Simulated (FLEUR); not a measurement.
**SnO2: equation of state with LDA**

The system is SnO2.

```xyz
3
Lattice="1.6171 0.9336 4.8006 -1.6171 0.9336 4.8006 0.0000 -1.8673 4.8006" Properties=species:S:1:pos:R:3 pbc="T T T"
Sn    0.0000    0.0000    7.2009
O     0.0000    0.0000   10.9861
O     0.0000    0.0000    3.4157
```

Measurements of this composition are mostly on another form, of space group No. 136.

* Program: FLEUR MaX-R8.1 (later development tree)
* Task: equation of state
* Functional: LDA
* Potentials or basis: all-electron
* Basis: FLAPW
* Kmax: 4.77 1/bohr
* k mesh: 10 × 10 × 10
* Occupations: fermi-dirac, width 0.05 eV
* Spin: no spin polarisation
* Gmax: 14.8 1/bohr
* Muffin-tin radii: Sn 2.09, O 1.51 bohr
* lmax: Sn 9, O 8
* lnonsphr: Sn 9, O 8
* Local orbitals a species: Sn 5, O 3

```yaml
Equilibrium_volume: "13.60 Å³/atom (rough: see the caveat)"
Bulk_modulus_at_fixed_shape_and_positions: 168 GPa (rough)
```

Energy against volume, from the lowest point:
| volume (Å³/atom) | energy (meV/atom) |
| --- | --- |
| 13.626 | 0.00 |
| 13.916 | 3.74 |
| 14.496 | 27.50 |
| 15.075 | 69.32 |
| 15.365 | 95.66 |

Caveat: the minimum lies near or beyond the end of the volumes run; the cell was scaled at fixed shape and fractional positions, which overstates the stiffness of a crystal with free parameters, most of all of layers and chains.
